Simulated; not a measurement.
Runs of the program on Ti. Symmetry: P6/mmm, No. 191, hexagonal system. The conventional cell has a = 4.567 Å, b = 4.567 Å, c = 2.826 Å, α = 90.00°, β = 90.00°, γ = 120.00°. Around Ti (site symmetry -6m2) lie 11 Ti at 2.64 to 2.99 Å. Ti (site symmetry 6/mmm) has 14 Ti at 2.83 to 2.99 Å as nearest neighbours. This isn't the form of Ti at room conditions, which is hcp.

```tsv
task	level	U	cell	hubbard projectors	double counting	gap on the mesh (eV)	pressure (GPa)
single point	PBEsol+U	Ti d U = 4 eV	as given	ortho-atomic (the default)	fll (the default)	none	(a)
single point	PBEsol+U	Ti d U = 8 eV	as given	ortho-atomic (the default)	fll (the default)	none	36.2
single point	PBEsol+U	Ti d U = 6 eV	as given	ortho-atomic (the default)	fll (the default)	none	7.1
relaxation of the atoms	PBE	-	atoms relaxed	-	-	none	0.8
single point	PBEsol+U	Ti d U = 5 eV	as given	ortho-atomic (the default)	fll (the default)	none	4.5
```

Alike in all rows: potentials or basis built-in PAW; no spin polarisation; k mesh 7 × 7 × 9; cutoff (eV) 420; smearing fermi-dirac 0.05 eV.

Question: Fill in the values left out.

Answer: (a) 2.4.

Caveats: U without spin polarisation on a metal has little footing (some runs); the PAW data sets come from PBE, with cores solved anew for the run's functional, which leaves a small shift of forces and pressure (some runs); the U is typed as a test and isn't derived for this compound (some runs); the pressure on the cell as given is tens of GPa (some runs); the relaxation stopped at its first step, so nothing moved (some runs); the thresholds are loose for stress (some runs).

A gap of «none» marks a metal or a gap under the smearing width.

Wall times with 3 atoms in the input: PBE relaxation, 1.8 s; PBEsol+U single point (4 runs), 2.5 to 20 s each. They ran on 2 threads of Arm Neoverse V2. Launch command: `dft run input.yaml --threads 2 --pin off --max-ram 5632MiB --backend cpu --events-out ev --progress --plain --runs-dir out`. This isn't a like-for-like benchmark. The hosts were shared with other jobs. The program was a development build.
